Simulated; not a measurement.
# Cr2C (P1): convergence with k mesh

Aim: find how far k mesh must go before the results for Cr2C settle, at r2SCAN. This setting moves, with any that are tied to it; all else stays.

Everything below comes from runs of the program. Logs are shortened: lines on timing, memory, paths and dates and some standing lists are left out, and cuts for length are marked.

**1. The cell of the first run**

The typed cell holds 3 atoms: a = 2.816 Å, b = 2.816 Å, c = 4.231 Å, α = 90.00°, β = 90.00°, γ = 120.00°.

The cell comes from a database or a generator and needn't be the stable form of this composition.

The cell isn't the ideal one: atoms moved at random, drawn with an rms of 0.05 Å.

**2. With k mesh 3 × 3 × 2**

Input file input.yaml:

```yaml
crystal:
  lattice:
    - [2.815536182, 0.0, 0.0]
    - [-1.407768091, 2.4383258589, 0.0]
    - [0.0, 0.0, 4.23091597]
  atoms:
    - { symbol: Cr, position: [0.33863, 0.661522, 0.762937], spin: 3.0 }
    - { symbol: Cr, position: [0.663829, 0.330109, 0.248117], spin: 3.0 }
    - { symbol: C, position: [0.004876, -0.00029, 0.493053] }
hamiltonian:
  xc: r2scan
  pseudopotentials: { kind: paw }
magnetization:
  spin_polarized: true
kpoints:
  mp_grid: { grid: [3, 3, 2] }
scf:
  occupations: { method: fermi_dirac, width: 0.05 }
output:
  forces: true
  stress: true
  eigenvalues: true
```

Potentials or basis: built-in PAW.

Run with:

```
$ dft run input.yaml --threads 2 --pin off --max-ram 5632MiB --backend cpu --events-out ev --progress --plain --runs-dir out
```

Standard output:

```text
Warning: RAYON_NUM_THREADS=2 ignored (pool sized by the plan → 2); use --threads N
Engine: dft, aarch64-unknown-linux-gnu
Pseudopotentials: kind: paw
Pseudopotential: Cr, paw, valence charge 14, recommended cutoff 500 eV (meta_gga), Cr.paw
Pseudopotential: C, paw, valence charge 4, recommended cutoff 500 eV (meta_gga), C.paw
Functional definition: r2SCAN
  parameter k0 = 0.174
  parameter k1 = 0.065
  parameter a1 = 4.9479
  exchange = r2scan_x(k0 = k0, k1 = k1, a1 = a1)
  correlation = r2scan_c
Crystal: 3 atoms, lattice volume = 29.046 Å³
Basis set: ecut = 500 eV, 735 PW (Γ), exchange–correlation on 96×96×128 points (64 copies of the dense FFT grid, shifted against one another)
Bands: 23, of which v1, the nominal top of the filled ones, is band 16 counted from 1 (15 counted from 0)
Symmetry: 1 space group operations
Space group: P1 (ITA 1), of the structure as read, at distance tolerance 3.1e-5 Å
Magnetic group: BNS 1.1 (UNI 1), of the structure as read, at distance tolerance 3.1e-5 Å
k-points: 10 of 18 (time reversal used)
Non-local potential: Cr, projectors of the file, l = 0: 3, l = 1: 2, l = 2: 3, l = 3: 1
Non-local potential: C, projectors of the file, l = 0: 2, l = 1: 2, l = 2: 1
PAW form: soft (Blöchl's): semilocal exchange-correlation on the pseudo side does not see the compensation charge
PAW frozen core: Cr, regenerated for the run's functional (the file was generated under x = pbe(κ = 0.804, μ = 0.2195149727645171), c = pbe(β = 0.06672455060314922))
PAW frozen core: C, regenerated for the run's functional (the file was generated under x = pbe(κ = 0.804, μ = 0.2195149727645171), c = pbe(β = 0.06672455060314922))
PAW one-centre angular grid: Cr, 590 points (default); XC on 160 Gauss nodes
PAW one-centre angular grid: C, 302 points (default); XC on 239 of its mesh's 2573 points in the sphere
Initial density: superposition of atomic densities (chi_scale 0.1, normalization cell, long waves kept (reshape's long-wave potential 0.02 eV rms))
[... 41 lines left out ...]
SCF converged after 29 iterations
Magnetization: 0.0102 μB (16.0051 up, 15.9949 down)
Absolute magnetization: 3.7209 μB (∫|ρ↑−ρ↓|, with the PAW one-centre terms)
Spin contamination: 1.3171 ħ² per cell (⟨S²⟩ above its minimum at these occupations)
Per-site moments (μB) at R_I (Å): [(1.4765177041363025, 0.8154543140881442), (-1.4328826919242794, 0.7886793177186817), (0.004285294453761808, 0.7886793177186817)]
Free energy (F): -7016.862678 eV
Harris-Foulkes:  -7016.862678 eV  (|F-HF|=3.78e-9)
Internal energy: -7016.854398 eV  (E = F + TS)
E sigma→0 (E₀):  -7016.858538 eV
Entropy (-TS):   -0.008280 eV (-2.760 meV/atom)
Fermi energy:    18.280169 eV
--- Per-component energies (eV) ---
  E_band       = -327.934404
  E_kinetic    = 780.225634
  E_local      = -2592.020153  (includes V_loc(G=0)·N_el)
  E_nonlocal   = 186.733857
  E_hartree    = 1119.606974
  E_xc         = -324.667460
  E_vxc        = -468.724363  (∫ρ·V_xc dr)
  E_paw        = -2507.071473  (= ΣΔE_a)
  E_vpaw       = -502.179002  (= ΣTr[D̂ρ^β])
  E_aug_tail   = 0.000419  (compensation charges beyond the density's cutoff)
  E_vtau       = 28.813913  (kinetic-family band-sum trace: ∫τ·v_τ [+ j·A + Jᵃ·Aᵃ] dr)
  E_ewald      = -3679.092768
  E_core_change = -0.569428  (= ΣΔE_core)
  E_smearing   = -0.008280  (= −TS)
  E_closure    = 0.000000  (closes the sum)
  Σ components = -7016.862678   (vs F -7016.862678, Δ=0.00e0)
--- Forces (eV/Å), atoms counted from 1 ---
  atom   1  Cr    -0.12601326     0.11918918    -1.53955956
  atom   2  Cr     0.25833572     0.07719588     0.60800271
  atom   3  C     -0.13231610    -0.19638394     0.93153226
  max |Σ_I F_I| component: 2.46e-5 eV/Å
--- Stress (GPa, compression-positive) ---
       17.409097       0.692013      -1.524473
        0.691990      17.398992       0.193933
       -1.524587       0.193983       8.722974
  P = ⅓ Tr σ = 14.5104 GPa (145.104 kbar)
--- Band table (eV; the first three rows and the last of 20) ---
  k-point 0 ↑: bands = ["-57.6474", "-55.2553", "-27.8946", "-27.6300", "-27.6252", "-25.4204", "-25.2612", "-25.2479", "3.6291", "11.2810", "14.2194", "14.2394", "15.3181", "16.8501", "16.8790", "17.1982", "17.3658", "17.3738", "19.6243", "19.7007", "21.2249", "24.6700", "24.7825"]
  k-point 1 ↑: bands = ["-57.6461", "-55.2570", "-27.8603", "-27.6290", "-27.6244", "-25.4656", "-25.2622", "-25.2488", "4.1012", "10.1048", "13.9077", "13.9670", "15.6043", "16.3771", "16.4008", "17.1310", "18.5332", "18.5905", "19.9030", "19.9245", "22.9397", "23.7593", "23.8157"]
  k-point 2 ↑: bands = ["-57.6171", "-55.2240", "-27.8497", "-27.8317", "-27.6814", "-25.4994", "-25.4055", "-25.3163", "5.2885", "11.4510", "13.0003", "13.8952", "14.6594", "15.5011", "16.9350", "17.4977", "18.8643", "19.0553", "20.4430", "20.9218", "22.1173", "23.1348", "23.7167"]
  k-point 9 ↓: bands = ["-57.5708", "-55.2651", "-27.8461", "-27.7767", "-27.6552", "-25.5077", "-25.4509", "-25.3196", "5.3751", "11.4699", "12.6245", "13.9917", "15.2219", "15.8950", "16.4438", "17.3257", "18.5826", "19.2516", "19.6079", "20.3662", "21.9782", "24.0747", "25.4526"]
```

It took 17 s on 2 threads of Arm Neoverse V1, shared host; peak memory 0.37 GiB.

Results:

```
Free energy            : -7016.8627 eV
Pressure               : 14.5 GPa
Largest force          : 1.549 eV/Å
Band gap on the k mesh : none (metal or under the smearing width)
Net moment             : 0.01 μB per cell
Absolute moment        : 3.72 μB per cell
Site moments           : Cr +1.48, -1.43; C +0.00 μB
```

**3. With k mesh 4 × 4 × 3**

Edit input.yaml of step 2 so:

```diff
@@ -15,3 +15,3 @@
 kpoints:
-  mp_grid: { grid: [3, 3, 2] }
+  mp_grid: { grid: [4, 4, 3] }
 scf:
```

Potentials or basis: built-in PAW.

Run with:

```
$ dft run input.yaml --threads 2 --pin off --max-ram 5632MiB --backend cpu --events-out ev --progress --plain --runs-dir out
```

Run time: 22 s. Hardware: 2 threads of Arm Neoverse V1, shared host; peak memory 0.4 GiB.

Results:

| Property | Result |
| --- | --- |
| Free energy | -7016.7332 eV |
| Pressure | 6.0 GPa |
| Largest force | 0.812 eV/Å |
| Band gap on the k mesh | none (metal or under the smearing width) |
| Net moment | 0.40 μB per cell |
| Absolute moment | 2.46 μB per cell |
| Site moments | Cr +1.17, -0.76; C -0.03 μB |

**4. With k mesh 5 × 5 × 3**

Edit input.yaml of step 3 so:

```diff
@@ -15,3 +15,3 @@
 kpoints:
-  mp_grid: { grid: [4, 4, 3] }
+  mp_grid: { grid: [5, 5, 3] }
 scf:
```

Run with:

```
$ dft run input.yaml --threads 2 --pin off --max-ram 5632MiB --backend cpu --events-out ev --progress --plain --runs-dir out
```

It took 72 s on 2 threads of Arm Neoverse V1, shared host; peak memory 0.5 GiB.

Results:

```yaml
Free_energy: -7016.7673 eV
Pressure: 11.4 GPa
Largest_force: 0.542 eV/Å
Band_gap_on_the_k_mesh: none (metal or under the smearing width)
Net_moment: -0.43 μB per cell
Absolute_moment: 3.23 μB per cell
Site_moments: Cr -1.48, +1.06; C +0.02 μB
```

**5. With k mesh 6 × 6 × 4**

Edit input.yaml of step 4 so:

```diff
@@ -15,3 +15,3 @@
 kpoints:
-  mp_grid: { grid: [5, 5, 3] }
+  mp_grid: { grid: [6, 6, 4] }
 scf:
```

Run with:

```
$ dft run input.yaml --threads 2 --pin off --max-ram 5632MiB --backend cpu --events-out ev --progress --plain --runs-dir out
```

It took 38 s on 2 threads of Arm Neoverse V1, shared host; peak memory 0.5 GiB.

Results:

```
Free energy            : -7016.7782 eV
Pressure               : 5.6 GPa
Largest force          : 0.806 eV/Å
Band gap on the k mesh : none (metal or under the smearing width)
Net moment             : 0.31 μB per cell
Absolute moment        : 2.47 μB per cell
Site moments           : Cr +1.12, -0.82; C -0.01 μB
```

**6. With k mesh 8 × 8 × 5**

Edit input.yaml of step 5 so:

```diff
@@ -15,3 +15,3 @@
 kpoints:
-  mp_grid: { grid: [6, 6, 4] }
+  mp_grid: { grid: [8, 8, 5] }
 scf:
```

Potentials or basis: built-in PAW.

Run with:

```
$ dft run input.yaml --threads 2 --pin off --max-ram 5632MiB --backend cpu --events-out ev --progress --plain --runs-dir out
```

Wall time 76 s (2 threads of Arm Neoverse V1, shared host); peak memory 0.61 GiB.

Results (log left out):

```
Free energy            : -7016.7830 eV
Pressure               : 6.1 GPa
Largest force          : 0.824 eV/Å
Band gap on the k mesh : none (metal or under the smearing width)
Net moment             : 0.21 μB per cell
Absolute moment        : 2.57 μB per cell
Site moments           : Cr +1.12, -0.90; C -0.01 μB
```

**7. With k mesh 10 × 10 × 6**

Edit input.yaml of step 6 so:

```diff
@@ -15,3 +15,3 @@
 kpoints:
-  mp_grid: { grid: [8, 8, 5] }
+  mp_grid: { grid: [10, 10, 6] }
 scf:
```

Run with:

```
$ dft run input.yaml --threads 2 --pin off --max-ram 5632MiB --backend cpu --events-out ev --progress --plain --runs-dir out
```

It took 2 min on 2 threads of Arm Neoverse V1, shared host; peak memory 0.81 GiB.

Results (log left out):

| Property | Result |
| --- | --- |
| Free energy | -7016.7803 eV |
| Pressure | 6.6 GPa |
| Largest force | 0.880 eV/Å |
| Band gap on the k mesh | none (metal or under the smearing width) |
| Net moment | 0.15 μB per cell |
| Absolute moment | 2.64 μB per cell |
| Site moments | Cr +1.12, -0.96; C -0.00 μB |

**8. With k mesh 12 × 12 × 7**

Edit input.yaml of step 7 so:

```diff
@@ -15,3 +15,3 @@
 kpoints:
-  mp_grid: { grid: [10, 10, 6] }
+  mp_grid: { grid: [12, 12, 7] }
 scf:
```

Run with:

```
$ dft run input.yaml --threads 2 --pin off --max-ram 5632MiB --backend cpu --events-out ev --progress --plain --runs-dir out
```

Wall time 3.5 min (2 threads of Arm Neoverse V1, shared host); peak memory 1.1 GiB.

Results (log left out):

- Free energy: -7016.7796 eV
- Pressure: 6.9 GPa
- Largest force: 0.827 eV/Å
- Band gap on the k mesh: none (metal or under the smearing width)
- Net moment: 0.20 μB per cell
- Absolute moment: 2.68 μB per cell
- Site moments: Cr +1.16, -0.95; C -0.01 μB

**9. With k mesh 15 × 15 × 9**

Edit input.yaml of step 8 so:

```diff
@@ -15,3 +15,3 @@
 kpoints:
-  mp_grid: { grid: [12, 12, 7] }
+  mp_grid: { grid: [15, 15, 9] }
 scf:
```

Potentials or basis: built-in PAW.

Run with:

```
$ dft run input.yaml --threads 2 --pin off --max-ram 5632MiB --backend cpu --events-out ev --progress --plain --runs-dir out
```

It took 15 min on 2 threads of Arm Neoverse V1, shared host.

The run was cut off at its time limit.

**10. The series at a glance**

```csv
k mesh,"energy less the tightest run, at zero smearing (meV/atom)",pressure (GPa),largest force (eV/Å),absolute moment (μB),SCF cycles,CPU time (s),peak memory (GiB)
3 × 3 × 2,-28.96,14.51,1.549,3.72,29,34,0.37
4 × 4 × 3,15.32,5.97,0.812,2.46,25,43,0.4
5 × 5 × 3,3.66,11.40,0.542,3.23,42,140,0.5
6 × 6 × 4,0.96,5.59,0.806,2.47,22,74,0.5
8 × 8 × 5,-1.25,6.09,0.824,2.57,23,150,0.61
10 × 10 × 6,-0.27,6.64,0.880,2.64,22,240,0.81
12 × 12 × 7,0.00,6.93,0.827,2.68,22,410,1.1
15 × 15 × 9,timed out after 930 s,-,-,-,-,-,-
```

Against the tightest run, the energy stays within 1 meV/atom from 10 × 10 × 6 on. Not settled before the last step: the pressure (to 0.1 GPa), the largest force (to 0.005 eV/Å), the absolute moment (to 0.02 μB). Meshes of other sizes hit other points, so gaps and Fermi surfaces needn't settle smoothly. The tightest run that finished is the yardstick and may itself not be fully converged.

Caveats: the magnetic or orbital state may not be the lowest; the PAW data sets come from PBE, with cores solved anew for the run's functional, which leaves a small shift of forces and pressure; the starting moments weren't kept.
